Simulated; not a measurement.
Computed with DFT PBEsol, scalar-relativistic, plane waves, PAW.

Settings: cutoff 420 eV, Γ-centred mesh 15×15×8 on the computed 4-atom cell, Gaussian smearing of 0.10 eV; no spin polarisation.

```yaml
crystal:
  lattice:
    - [3.46301, 0.00000, 0.00000]
    - [-1.73151, 2.99906, 0.00000]
    - [0.00000, 0.00000, 5.95970]
  atoms:
    - { symbol: Cd, position: [0.66667, 0.33333, 0.51612] }
    - { symbol: Cd, position: [0.33333, 0.66667, 0.01612] }
    - { symbol: O, position: [0.66667, 0.33333, 0.86878] }
    - { symbol: O, position: [0.33333, 0.66667, 0.36878] }
```

(1) Is this geometry at equilibrium? Which atom feels the largest force?

(2) Give all forces and the stress.

Results:

(1) It isn't. Atom 4 (O) feels (0.00, 0.00, 0.43) eV/Å, 0.425 eV/Å in size, and symmetry-related atoms feel the same size.

(2)
| atom | Fx | Fy | Fz |
| --- | --- | --- | --- |
| Cd1 | 0.000 | 0.000 | -0.425 |
| Cd2 | 0.000 | 0.000 | -0.425 |
| O3 | 0.000 | 0.000 | 0.425 |
| O4 | 0.000 | 0.000 | 0.425 |
Stress (GPa, compression positive):
```
3.65 0.00 0.00
0.00 3.65 0.00
0.00 0.00 5.13
```

This wurtzite form isn't the usual stable structure of the compound.

Run time: the PBEsol single point behind this (4 atoms in its input) took 31 s of wall time on one thread (processor not recorded). Launch command: `dft run input.yaml --threads 1 --pin off --max-ram 1331MiB --backend cpu --events-out ev --progress --plain --runs-dir out`. The program was a development build.
